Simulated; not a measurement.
**Property card for ScPt**

Computed with DFT PBEsol, scalar-relativistic, plane waves, PAW.

Plane waves to 420 eV, a k mesh through Γ of 14×14×14 on the computed 2-atom cell and Gaussian smearing (0.10 eV); no spin polarisation.

The structure is relaxed at this level of theory with its symmetry kept. Whether it is the stable form of this composition wasn't checked.

```
CELL_PARAMETERS angstrom
3.26027 0.00000 0.00000
0.00000 3.26027 0.00000
0.00000 0.00000 3.26027
ATOMIC_POSITIONS crystal
Sc 0.50000 0.50000 0.50000
Pt 0.00000 0.00000 0.00000
```

| Item | Value |
| --- | --- |
| Space group | Pm-3m (No. 221) |
| Volume per atom | 116.9 bohr³ |
| Formation energy from the elements' standard states (uncorrected) | -1.207 eV/atom |
| Kohn–Sham band gap | none (metal) |
| Density of states at the Fermi level | 1.28 states/eV per cell |
| Löwdin character within 0.5 eV of the Fermi level | Sc 3d 54 %, Pt 5d 21 %, Sc 4s 9 %, unprojected 12 % |
| Bulk modulus | 152 GPa |
| Its pressure derivative | 4.3 |
| Bader charges (e) | Sc (1 in the cell) 1.57, Pt (1 in the cell) -1.57 |

Spin-orbit coupling is left out, which matters for the bands of heavy elements.

Cost: 11 of the runs behind this took 1.6 to 21 s of wall time each (median 3.8 s), on 1 to 4 threads of Arm Neoverse V1 or Arm Neoverse V2 (where recorded). Among them: PBEsol single point (8 runs), 3.5 to 21 s each on one thread; PBEsol cell relaxation, 16 s on one thread. This isn't a like-for-like benchmark. Some hosts were shared with other jobs. The program was a development build.
